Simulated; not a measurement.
## YAu: one input, then a changed one

The cell is COD entry 1510318, as deposited and not checked against the literature; nothing was relaxed. The listed cell was then made from it by scaling, straining or moving an atom.

First run: DFT, PBE, PAW with the program's default frozen-core files, scalar-relativistic.

Command: `dft run input.yaml --threads 1 --pin off --max-ram 2048MiB --backend cpu --events-out ev --progress --plain --runs-dir out` The run took about 5.4 s on 1 thread of a shared machine.

```yaml
crystal:
  lattice:
    - [3.628802035, 0.0, 0.0]
    - [0.0, 3.628802035, 0.0]
    - [0.0, 0.0, 3.628802035]
  atoms:
    - { symbol: "Y", position: [0.5, 0.5, 0.5] }
    - { symbol: Au, position: [0.0, 0.0, 0.0] }
kpoints:
  mp_grid: { grid: [10, 10, 10] }
scf:
  occupations: { method: fermi_dirac, width: 0.05 }
hamiltonian:
  xc: pbe
  pseudopotentials: { kind: paw }
output:
  forces: true
  stress: true
  eigenvalues: true
  efg: { contact_densities: true }
  write_density: true
  write_potential: true
  elf: true
  volumetric_format: npy
```

Result: converged; pressure -1.48 GPa; no gap on the k mesh; 6 SCF iterations.

No spin–orbit coupling, which matters for the heavy atoms here.

The input is then changed:

```diff
@@ -19,7 +19,5 @@
   eigenvalues: true
   efg: { contact_densities: true }
-  write_density: true
-  write_potential: true
-  elf: true
-  volumetric_format: npy
+basis:
+  ecutrho_ratio: 4
```

Q: What does the second run give?

A: It converged; energy at zero smearing 0.0 meV/atom from the first run; pressure -1.48 GPa; no gap on the k mesh; 6 SCF iterations.
